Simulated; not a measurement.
Here is a calculation.

The input input.yaml:

```yaml
crystal:
  lattice:
    - [-1.5765401831, 1.5765401831, 2.7119384313]
    - [1.5765401831, -1.5765401831, 2.7119384313]
    - [1.5765401831, 1.5765401831, -2.7119384313]
  atoms:
    - { symbol: Sb, position: [0.0, 0.0, 0.0] }
hamiltonian:
  xc: pbesol
  pseudopotentials: { kind: paw }
kpoints:
  mp_grid: { grid: [12, 12, 12] }
scf:
  occupations: { method: fermi_dirac, width: 0.05 }
output:
  forces: true
  stress: true
  eigenvalues: true
  write_density: true
  write_potential: true
  elf: true
  volumetric_format: npy
relax:
  f_tol: 0.01
  max_steps: 40
  cell: { stress_tol: 0.05, p_target: 20.0 }
```

Potentials or basis: built-in PAW.

The run is started by

```bash
$ dft run input.yaml --threads 2 --pin off --max-ram 5632MiB --backend cpu --events-out ev --progress --plain --runs-dir out
```

Problem. Predict the space group after relaxing (to 0.05 Å).

Solution. I4/mmm (No. 139).

Problem. Predict the relaxed cell.

Solution. a = 3.210 Å, b = 3.210 Å, c = 3.210 Å, α = 124.28°, β = 124.28°, γ = 82.73°.

Problem. What does it give for the band gap on the k mesh?

Solution. None (metal or under the smearing width).

Problem. Predict the relaxed volume.

Solution. 21.69 Å³/atom.

Final structure:
```yaml
crystal:
  lattice:
    - [-1.50023, 1.50023, 2.40935]
    - [1.50023, -1.50023, 2.40935]
    - [1.50023, 1.50023, -2.40935]
  atoms:
    - { symbol: Sb, position: [0.00000, 0.00000, 0.00000] }
```

Caveat: the volume moved by over 15 %; the PAW data sets come from PBE, with cores solved anew for the run's functional, which leaves a small shift of forces and pressure. Spin-orbit coupling is left out, which matters for the levels of Sb.

Timing: the PBEsol cell relaxation behind this needed 16 s on 2 threads of AMD EPYC 7R43 (Zen 3), with a peak memory of 0.43 GiB. The host was shared, and the program was a development build.
